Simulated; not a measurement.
EuGe3Ir:

```
Ir Eu Ge
1.0
    -2.23615    2.23615    5.06737
     2.23615   -2.23615    5.06737
     2.23615    2.23615   -5.06737
Ir Eu Ge
1 1 3
Direct
  0.34772 0.34772 0.00000
  0.00035 0.00035 0.00000
  0.58438 0.58438 0.00000
  0.74508 0.24508 0.50000
  0.24508 0.74508 0.50000
```

The cell is a database's computed one.

```yaml
Program: an electronic-structure code
Task: relaxation of cell and atoms
Functional: BLYP
Potentials_or_basis: built-in PAW
Cutoff: "420 eV (not typed: the program's choice for these potentials)"
k_mesh: 8 × 8 × 8
Occupations: fermi-dirac, width 0.05 eV
Spin: collinear spin, ferromagnetic start
Starting_moments: "[0.6, 7.0, 0.0, 0.0, 0.0] μB"
```

At the start: volume 20.27 Å³/atom.

Question: Where does the relaxation end?

Answer: It ends after 5 steps and the volume is 21.53 Å³/atom (+6.2 %); space group I4mm (No. 107, to 0.05 Å); moment 6.79 μB per cell.

Step by step:
```csv
step,energy change (eV),largest force (eV/Å),volume (Å³)
1,0.0000,0.2437,101.36
2,-0.0948,0.0743,109.40
3,-0.1022,0.0256,107.87
4,-0.1024,0.0065,107.66
5,-0.1048,0.0065,107.66
```

Final structure:
```xyz
5
Lattice="-2.2846 2.2846 5.1570 2.2846 -2.2846 5.1570 2.2846 2.2846 -5.1570" Properties=species:S:1:pos:R:3 pbc="T T T"
Ir    0.0000    0.0000    3.5872
Eu    0.0000    0.0000    0.0201
Ge    0.0000    0.0000    6.0179
Ge    0.0000    2.2846    2.5237
Ge    2.2846    0.0000    2.5237
```

Caveat: the plane-wave basis is chosen anew once the cell has moved, so the energies of steps on either side of that aren't comparable; without U or exact exchange the f levels are misplaced, which can close gaps and shift moments and volumes; the PAW data sets come from PBE, with cores solved anew for the run's functional, which leaves a small shift of forces and pressure.

The BLYP cell relaxation behind this (5 atoms in its input) took 3.9 min of wall time on 2 threads of Arm Neoverse V2, with a peak memory of 0.8 GiB. The command was `dft run input.yaml --threads 2 --pin off --max-ram 5632MiB --backend cpu --events-out ev --progress --plain --runs-dir out`. The host was shared, so the time is rough. The program was a development build.
